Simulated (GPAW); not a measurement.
SrTe:

```
CELL_PARAMETERS angstrom
4.08792 0.00000 0.00000
0.00000 4.08792 0.00000
0.00000 0.00000 4.08792
ATOMIC_POSITIONS crystal
Te 0.50000 0.50000 0.50000
Sr 0.00000 0.00000 0.00000
```

The cell comes from a database or a generator and needn't be the stable form of this composition.

Base run:

* Program: GPAW 26.7.0
* Functional: RPBE
* Potentials or basis: the program's PAW data sets (release 1.2.1) made for this functional
* Cutoff: 600 eV
* Basis: pw
* k mesh: 7 × 7 × 7
* Occupations: gaussian, width 0.05 eV
* Spin: no spin polarisation

Its results: band gap on the k mesh 0.99 eV, direct; pressure 1.5 GPa.

Question: The run is repeated on the same cell with these changes: functional from RPBE to LDA. What comes out?

Answer: Band gap on the k mesh 0.77 eV, direct; pressure -3.2 GPa.

LDA binds more tightly than RPBE, so the same cell stands under less pressure.

Caveats: spin-orbit coupling is left out, which moves the levels of the heavy elements; an odd mesh through Γ misses points on the zone boundary, where band edges often lie.

Timing: of two timed runs behind this (inputs of 2 atoms), the shorter needed 4.6 s of wall time and the longer 4.8 s, on one thread of AMD EPYC 9R45 (Zen 5). Among them: RPBE single point, 4.6 s. The hosts were shared, so the times are rough.
